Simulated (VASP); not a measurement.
Wanted: the native input for a VASP 6.6.1 run.

- Task: relaxation of cell and atoms
- Functional: LDA
- Potentials or basis: VASP PAW LDA potentials, release 64 (Hf_pv, Te)
- Cutoff: 600 eV
- k mesh: 6 × 10 × 4
- Occupations: methfessel-paxton, width 0.1 eV
- Spin: no spin polarisation
- Further INCAR settings: ALGO = Normal; EDIFF = 1e-06; IBRION = 2; EDIFFG = -0.01; NSW = 90; ISIF = 3

The structure of HfTe3 lies in POSCAR:

```
HfTe3
1.0
    5.9467529013      0.0000000000      0.0000000000
    0.0000000000      3.9845076400      0.0000000000
   -1.4191061618      0.0000000000     10.3215976406
Hf Te
2 6
Direct
    0.2872549200      0.7500000000      0.1590253700
    0.7127450800      0.2500000000      0.8409746300
    0.4386488800      0.7500000000      0.6799736000
    0.5613511200      0.2500000000      0.3200264000
    0.7626237900      0.7500000000      0.0495296300
    0.2373762100      0.2500000000      0.9504703700
    0.9023559000      0.7500000000      0.6733292700
    0.0976441000      0.2500000000      0.3266707300
```

The cell is a database's computed one.

One way to write it, as run:

INCAR

```
SYSTEM = HfTe3
PREC     = Accurate       ! precision mode
ENCUT    = 600            ! plane-wave cutoff, eV
EDIFF    = 1E-6           ! SCF threshold, eV
ISMEAR   = 1              ! smearing method
SIGMA    = 0.1            ! smearing width, eV
LREAL    = .False.        ! projectors in reciprocal space
LASPH    = .True.         ! aspherical terms in the spheres
NELM     = 80             ! most SCF steps
ALGO     = Normal         ! electronic algorithm
ISIF     = 3              ! what is computed and relaxed
LWAVE    = .False.        ! write WAVECAR
LCHARG   = .False.        ! write CHGCAR
IBRION   = 2              ! ionic algorithm
NSW      = 90             ! ionic steps
EDIFFG   = -0.01          ! ionic threshold
KPAR     = 4
```

KPOINTS

```
regular mesh
0
Gamma
  6 10 4
  0 0 0
```

Potentials or basis: VASP PAW LDA potentials, release 64 (Hf_pv, Te).

Run with:

```console
$ cat potpaw_LDA.64/Hf_pv/POTCAR potpaw_LDA.64/Te/POTCAR > POTCAR
$ mpirun -np 4 vasp_std > vasp.out
```

It gave:

The relaxed volume is 27.11 Å³/atom. The relaxed cell is a = 5.819 Å, b = 3.799 Å, c = 9.902 Å, α = 90.00°, β = 97.87°, γ = 90.00°, the space group after relaxing (to 0.05 Å) is P2_1/m (No. 11) and the energy gained by relaxing is 50.5 meV/atom. The ionic steps are 29. The pressure after relaxing is 0.0 GPa and the largest force after relaxing is 0.006 eV/Å. The band gap on the k mesh is none (metal or under the smearing width).

Wall time 36 min on 4 MPI ranks on Intel(R) Xeon(R) Platinum 8375C CPU @ 2.90GHz (Ice Lake) (shared host), peak memory 0.82 GiB a rank.
